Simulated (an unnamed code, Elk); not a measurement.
**Deep levels in CdS**

```yaml
crystal:
  lattice:
    - [0.00000, 2.94295, 2.94295]
    - [2.94295, 0.00000, 2.94295]
    - [2.94295, 2.94295, 0.00000]
  atoms:
    - { symbol: Cd, position: [0.00000, 0.00000, 0.00000] }
    - { symbol: S, position: [0.75000, 0.75000, 0.75000] }
```

Atom numbers follow the list: Cd1, S2.

The cell is the one relaxed in the Materials Project (mp-2469), not relaxed further here; entries there can be hypothetical.

All numbers below come from DFT, PBE, all-electron APW+lo, Dirac cores, scalar-relativistic bands (Elk 11.2.3 with local patches).

Numerical set-up: a Γ-centred 7×7×7 k mesh, Fermi–Dirac smearing of 0.0272 eV, R·Kmax = 8 on the mean sphere radius, lmax = 10, no spin polarisation; local orbitals for empty d or f shells were added to the species files; the unnamed code's LAPW agrees with Elk's plain run of this crystal within 0.15 eV in the gap (where the two part, Elk's levels and gaps are left out).

Levels are Kohn–Sham eigenvalues in eV below the valence-band top. Cores are solved by the Dirac equation on point nuclei, without Breit or QED terms; the bands are scalar-relativistic. These are initial-state values: measured binding energies are usually larger (except deep s levels of the heaviest atoms), while splittings and shifts carry over better.

Cd1 (sphere radius 2.40 bohr, 46.21 e inside): 1s 26505.4, 2s 3930.1, 2p1/2 3658.4, 2p3/2 3465.9, 3s 728.80, 3p1/2 619.90, 3p3/2 585.53, 3d3/2 392.88, 3d5/2 385.89, 4s 101.26
S2 (sphere radius 2.03 bohr, 13.99 e inside): 1s 2398.4, 2s 204.45, 2p1/2 150.07, 2p3/2 148.81

Q: What are the spin–orbit splittings of the core shells of S2?

A: 2p 1.3 eV.

Shifts from these values (positive: deeper below the valence-band top) under changes of the run:

```json
{"change": "volume scaled by 0.96", "Cd1 1s (eV)": "+0.06", "Cd1 4s (eV)": "+0.08", "S2 1s (eV)": "+0.05", "S2 2p3/2 (eV)": "+0.07"}
{"change": "volume scaled by 0.99", "Cd1 1s (eV)": "+0.01", "Cd1 4s (eV)": "+0.02", "S2 1s (eV)": "+0.01", "S2 2p3/2 (eV)": "+0.02"}
{"change": "volume scaled by 1.02", "Cd1 1s (eV)": "-0.02", "Cd1 4s (eV)": "-0.03", "S2 1s (eV)": "-0.02", "S2 2p3/2 (eV)": "-0.03"}
{"change": "volume scaled by 1.06", "Cd1 1s (eV)": "-0.05", "Cd1 4s (eV)": "-0.08", "S2 1s (eV)": "-0.06", "S2 2p3/2 (eV)": "-0.08"}
{"change": "volume scaled by 0.94", "Cd1 1s (eV)": "+0.09", "Cd1 4s (eV)": "+0.12", "S2 1s (eV)": "+0.08", "S2 2p3/2 (eV)": "+0.11"}
{"change": "volume scaled by 0.98", "Cd1 1s (eV)": "+0.03", "Cd1 4s (eV)": "+0.04", "S2 1s (eV)": "+0.02", "S2 2p3/2 (eV)": "+0.03"}
{"change": "volume scaled by 1.01", "Cd1 1s (eV)": "-0.01", "Cd1 4s (eV)": "-0.02", "S2 1s (eV)": "-0.01", "S2 2p3/2 (eV)": "-0.02"}
{"change": "volume scaled by 1.04", "Cd1 1s (eV)": "-0.04", "Cd1 4s (eV)": "-0.06", "S2 1s (eV)": "-0.04", "S2 2p3/2 (eV)": "-0.06"}
```

Wall-clock times with 2 atoms in the input: unnamed code, 16 s on one thread (processor not recorded). The unnamed code was a development build.
